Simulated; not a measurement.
## Na2SnF6: ¹¹⁹Sn Mössbauer parameters

Cell: a Materials Project structure (computed, not necessarily an observed phase), taken as it stands.

Space group P4_2/mnm (No. 136); a = 5.0226, c = 10.0306 Å.

| site | Wyckoff | site symmetry | x | y | z |
| --- | --- | --- | --- | --- | --- |
| Na | 4e | 2.mm | 0.0000 | 0.0000 | 0.3362 |
| Sn | 2a | m.mm | 0.0000 | 0.0000 | 0.0000 |
| F7 | 4f | m.2m | 0.7208 | 0.7208 | 0.0000 |
| F11 | 8j | ..m | 0.6877 | 0.6877 | 0.3537 |

One atom of each set is listed.

Level of theory: DFT, PBE, plane waves and PAW, scalar-relativistic, 420 eV cutoff, Γ-centred 4×4×2 k-points, Fermi–Dirac smearing 0.02 eV.

Isomer shifts (against SnO₂) follow from the electron density at the nucleus, δ = α(ρ − ρ₀), with α = 0.099 mm s⁻¹ a₀³ and ρ₀ = 183191.44 a₀⁻³ from a line fitted to 8 measured compounds at this level of theory (rms miss 0.12 mm/s). ΔE_Q = ½eQV_zz(1 + η²/3)^½ with Q = -0.132 b for the 23.9 keV state.

Q: Where do the absorption lines lie?

A: Sn (2 atoms a cell): δ = -0.34, |ΔE_Q| = 0.31 mm/s, a doublet too narrow to resolve, seen as one line at -0.34 mm/s.

Without spin–orbit coupling (the program notes it for Sn) the gradients can shift by some per cent, and by up to a factor of two, as the program warns.

Run time: the run behind this (18 atoms in its input) took 30 s on one thread of Intel Xeon Platinum 8488C (Sapphire Rapids). Launch command: `dft run input.yaml --threads 1 --pin off --max-ram 2560MiB --backend cpu --events-out ev --progress --plain --runs-dir out`. The host was shared, and the program was a development build.
